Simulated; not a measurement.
HfS3: random displacements

Method: DFT PBE+D3(BJ), scalar-relativistic, plane waves, PAW. The runs took a 420 eV cutoff, a Γ-centred 6×8×4 mesh and Gaussian smearing (0.05 eV). Spin–orbit coupling is left out, which matters for the heavy elements here. No spin polarisation. Energies are free energies at this smearing, counted from the undisturbed cell; pressure is positive in compression.

Reference structure (relaxed at this level; it needn't be the usual structure):

```yaml
crystal:
  lattice:
    - [5.05473, 0.00000, 0.02462]
    - [0.00000, 3.58012, 0.00000]
    - [-1.14368, 0.00000, 8.82536]
  atoms:
    - { symbol: Hf, position: [0.28384, 0.75000, 0.65642] }
    - { symbol: Hf, position: [0.71616, 0.25000, 0.34358] }
    - { symbol: S, position: [0.88155, 0.75000, 0.16600] }
    - { symbol: S, position: [0.11845, 0.25000, 0.83400] }
    - { symbol: S, position: [0.23788, 0.25000, 0.44535] }
    - { symbol: S, position: [0.76212, 0.75000, 0.55465] }
    - { symbol: S, position: [0.53216, 0.25000, 0.82989] }
    - { symbol: S, position: [0.46784, 0.75000, 0.17011] }
```

After a displacement of all atoms with no net shift and a strain of the cell, the run gives ΔE = 150.4 meV/atom; stress (xx, yy, zz, yz, xz, xy; compression positive) (22.14, 4.23, 9.91, 3.47, -1.80, -0.60) GPa; gap on the mesh 1.07 eV.

```
atom Fx (eV/Å) Fy Fz
 Hf1      1.501  -0.320  -0.726
 Hf2     -1.298  -1.735  -1.108
  S3      4.601   0.221  -1.078
  S4     -2.155   0.467   1.243
  S5      0.872  -0.624   0.291
  S6     -1.081   1.775   1.317
  S7      1.326  -0.038   0.327
  S8     -3.766   0.254  -0.266
```

Task: Which displacements (Å, in the unstrained cell) and strain were applied?

Result:
| atom | ux | uy | uz |
| --- | --- | --- | --- |
| Hf1 | -0.09 | 0.04 | 0.04 |
| Hf2 | 0.05 | 0.04 | 0.02 |
| S3 | -0.05 | -0.08 | 0.04 |
| S4 | 0.03 | -0.03 | 0.03 |
| S5 | -0.03 | 0.08 | -0.01 |
| S6 | 0.03 | -0.15 | -0.04 |
| S7 | 0.04 | 0.11 | -0.07 |
| S8 | 0.03 | -0.01 | -0.01 |
Strain (Voigt, engineering shear): (-0.0510, 0.0176, -0.0327, -0.0210, 0.0275, 0.0009).

Cost: 1 run of about 0.93 core-minutes, on Intel Xeon Platinum 8375C (Ice Lake) (shared hosts).